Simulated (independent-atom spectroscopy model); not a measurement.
# MnFeAs: neutron scattering length density

Material: MnFeAs, density 7.344 g/cm³ (from a cell in the Crystallography Open Database). Computed from tabulated neutron scattering lengths and cross sections; absorption goes as the wavelength, and magnetic scattering is left out.

Wavelength 1.54 Å.

| Item | Value |
| --- | --- |
| Scattering length density | 2.92 × 10⁻⁶ Å⁻² |
| Critical q | 0.0121 Å⁻¹ |
| Absorption coefficient | 0.415 cm⁻¹ |
| Incoherent coefficient | 0.0205 cm⁻¹ |
| N × coherent cross section (no crystal structure) | 0.438 cm⁻¹ |
| 1/e length, absorption and incoherent | 22.9 mm |
| X-ray scattering length density at Cu Kα (rₑNΣf₁, Henke) | 54.6 × 10⁻⁶ Å⁻² |
